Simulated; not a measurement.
**Does relaxation matter for the field gradients of WCl6 with Sb replacing W?**

Start: a supercell of WCl6 (space group R-3) built from a COD entry, with all atoms left at the host's positions.

Space group R-3:H (No. 148); a = 12.1760, c = 16.6800 Å, γ = 120.00°.

```csv
site,Wyckoff,site symmetry,x,y,z
Sb,3a,-3.,0.0000,0.0000,0.0000
W,9e,-1,0.1667,0.8333,0.3333
Cl5,18f,1,0.1667,0.9808,0.4133
Cl6,18f,1,0.6667,0.4808,0.4133
Cl7,18f,1,0.8333,0.8142,0.7467
Cl8,18f,1,0.6667,0.9808,0.4133
```

One atom of each set is listed; the run and its k-mesh use a cell of 28 atoms with edges of 8.96, 8.96, 8.96 Å.

Computed with an electronic-structure code: DFT, PBE, plane waves and PAW, scalar-relativistic, 420 eV cutoff, Γ-centred 2×2×2 k-points, Fermi–Dirac smearing 0.01 eV, cell charge -1.

The largest force at the start is 3.1 eV/Å. Relaxing the ions at fixed cell moves them by 0.175 Å at most (atom 12, Cl) and 0.111 Å rms. End positions:

Sb (0.0000, 0.0000, 0.0000)
W (0.1667, 0.8333, 0.3333)
Cl5 (0.1645, 0.9865, 0.4133)
Cl6 (0.6659, 0.4940, 0.4167)
Cl7 (0.8288, 0.8194, 0.7447)
Cl8 (0.6610, 0.9830, 0.4140)

```json
{"site": "Sb", "moved (Å)": "0.000", "first shell before": "6 Cl at 2.24 Å", "first shell after": "6 Cl at 2.40 Å", "V_zz before (10²¹ V/m²)": "-1.10", "η before": "0.00"}
{"site": "W", "moved (Å)": "0.000", "first shell before": "6 Cl at 2.24 Å", "first shell after": "6 Cl at 2.29–2.30 Å", "V_zz before (10²¹ V/m²)": "-5.06", "η before": "0.63"}
{"site": "Cl5", "moved (Å)": "0.085", "first shell before": "1 W at 2.24 Å", "first shell after": "1 W at 2.30 Å", "V_zz before (10²¹ V/m²)": "8.66", "η before": "0.07"}
{"site": "Cl6", "moved (Å)": "0.175", "first shell before": "1 Sb at 2.24 Å", "first shell after": "1 Sb at 2.40 Å", "V_zz before (10²¹ V/m²)": "21.4", "η before": "0.01"}
{"site": "Cl7", "moved (Å)": "0.108", "first shell before": "1 W at 2.24 Å", "first shell after": "1 W at 2.29 Å", "V_zz before (10²¹ V/m²)": "7.99", "η before": "0.10"}
{"site": "Cl8", "moved (Å)": "0.086", "first shell before": "1 W at 2.24 Å", "first shell after": "1 W at 2.29 Å", "V_zz before (10²¹ V/m²)": "8.20", "η before": "0.17"}
```

(1) What are V_zz and η after the relaxation?

Answers

(1) 

```
site  V_zz after  η after  change of V_zz
  Sb      -0.059     0.00           +1.04
   W        4.25     0.03               –
 Cl5       10.31     0.07           +1.65
 Cl6        25.6     0.02           +4.24
 Cl7        9.31     0.11           +1.32
 Cl8        9.39     0.14           +1.19
```

The largest change of V_zz along a kept axis is on Cl6, from 21.4 to 25.6. In per cent, |V_zz| changes by -95 on Sb, +15 to +20 on Cl (all sites that start above 0.5, bar those whose gradient vanishes or changes sign or whose main axis turns by over 40°). On W the largest principal value lies along another axis in the second run, so the two V_zz can't be compared directly. The host's own positions weren't relaxed first, so part of the change far from the defect can be the host's relaxation.

The defect repeats with the cell of 28 atoms, so it feels its images: sites between two images don't show the values beside a lone defect, and zeros or small values of η there can come from the images' arrangement. Cl and W carry a gradient in the pure host already, so the values there aren't the defect's effect alone. A uniform background compensates the cell's charge. Without spin–orbit coupling the gradients at and beside W can be off by some per cent, at some sites by more. With these PAW files V_zz is typically within 2 to 3 % of all-electron values, but misses above 10 % occur on Sb.
Before: Forces reach 1.6 eV/Å even beyond 5.5 Å from the defect, so the host's positions may themselves be off equilibrium. The cell keeps the host's lattice, where the PBE pressure is 9 GPa (in a charged cell this depends on the convention for the mean potential). The neighbours have not yet relaxed around the defect (largest force 3.1 eV/Å), so the values at and beside it are those of a strained start, not of the defect in a real crystal.
After: The relaxation keeps the site symmetry -3 of the start, so the impurity can't leave its site; a start off the site could end lower.

Time and hardware: of two timed runs behind this (inputs of 28 atoms), the shorter needed 49 s of wall time and the longer 2.1 min, on one thread of Arm Neoverse V1. Launch command: `dft run input.yaml --threads 1 --pin off --max-ram 3072MiB --backend cpu --events-out ev --progress --plain --runs-dir out`. The machines were shared with other jobs. The program was a development build.
